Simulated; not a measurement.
## TePt under changes of volume

One of the cells (22.651 Å³/atom); the others are scaled copies at fixed shape and fractional positions:

```
CELL_PARAMETERS angstrom
1.98157 1.14406 6.66103
-1.98157 1.14406 6.66103
0.00000 -2.28812 6.66103
ATOMIC_POSITIONS crystal
Pt 0.12967 0.12967 0.12967
Pt 0.87033 0.87033 0.87033
Te 0.40200 0.40200 0.40200
Te 0.59800 0.59800 0.59800
```

```yaml
Program: an electronic-structure code
Functional: r2SCAN
Potentials_or_basis: all-electron LAPW, scalar-relativistic
Cutoff: 288 eV (chosen from the basis error)
Basis_error_allowed: 0.002 eV/atom
k_mesh: 8 × 8 × 8
Occupations: fermi-dirac, width 0.05 eV
Spin: no spin polarisation
```

```csv
volume (Å³/atom),energy over the lowest point (meV/atom),pressure (GPa),largest force (eV/Å)
21.292,?,?,?
21.745,35.33,8.9,0.667
22.198,15.06,5.6,0.380
22.651,3.63,2.6,0.118
23.104,0.00,0.0,0.121
23.557,3.32,-2.3,0.337
24.010,12.77,-4.3,0.535
```

Question: What does the run at 21.292 Å³/atom give?

Answer: Energy over the lowest point 65.52 meV/atom; pressure 12.6 GPa; largest force 0.983 eV/Å.

Worked out: A Birch-Murnaghan fit of order 3 (a polynomial in V^(-2/3)) to the other rows has its minimum at 23.11 Å³/atom with B0 = V·E''(V) = 125 GPa and B' = 5.2 at fixed shape and positions, which overstates the stiffness. It gives 65.56 meV/atom at 21.292 Å³/atom, against the run's 65.52, and -dE/dV = 12.6 GPa, against 12.6.

Energies are extrapolated to zero smearing.

Cost: 7 timed runs behind this (r2SCAN single point; inputs of 4 atoms) took 63 to 75 s of wall time each (median 71 s), on 2 threads of Arm Neoverse V1. Launch command: `dft run input.yaml --threads 2 --pin off --max-ram 8192MiB --backend cpu --events-out ev --progress --plain --runs-dir out`. The hosts were shared, and the program was a development build.
